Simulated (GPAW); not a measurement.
The system is Al.

```
Al
1.0
    -1.59122    1.59122    1.59122
     1.59122   -1.59122    1.59122
     1.59122    1.59122   -1.59122
Al
1
Direct
  0.00000 0.00000 0.00000
```

This isn't the form of Al at room conditions, which is fcc.

```yaml
Program: GPAW 26.7.0
Task: relaxation of cell and atoms
Functional: PBEsol
Potentials_or_basis: PAW data sets generated in the run's folder for this functional
Cutoff: 600 eV
Basis: pw
k_mesh: 12 × 12 × 12
Occupations: fermi-dirac, width 0.05 eV
Spin: no spin polarisation
```

At the start: pressure 2.4 GPa; volume 16.12 Å³/atom.

Where does the relaxation end?

Over 3 steps the energy falls by 3.9 meV/atom and the volume is 16.62 Å³/atom (+3.1 %); space group Im-3m (No. 229, to 0.05 Å).

Step by step:
```csv
step,energy change (eV),largest force (eV/Å),pressure (GPa),volume (Å³)
1,0.0000,0.0000,2.44,16.12
2,-0.0022,0.0000,1.58,16.29
3,-0.0039,0.0000,0.04,16.62
```

Final structure:
```yaml
crystal:
  lattice:
    - [-1.60754, 1.60754, 1.60754]
    - [1.60754, -1.60754, 1.60754]
    - [1.60754, 1.60754, -1.60754]
  atoms:
    - { symbol: Al, position: [0.00000, 0.00000, 0.00000] }
```

Caveat: the real-space grid changes only in steps as the cell moves.

The PBEsol cell relaxation behind this took 7.1 s of wall time on one thread of AMD EPYC 9R45 (Zen 5). The host was shared with other jobs.
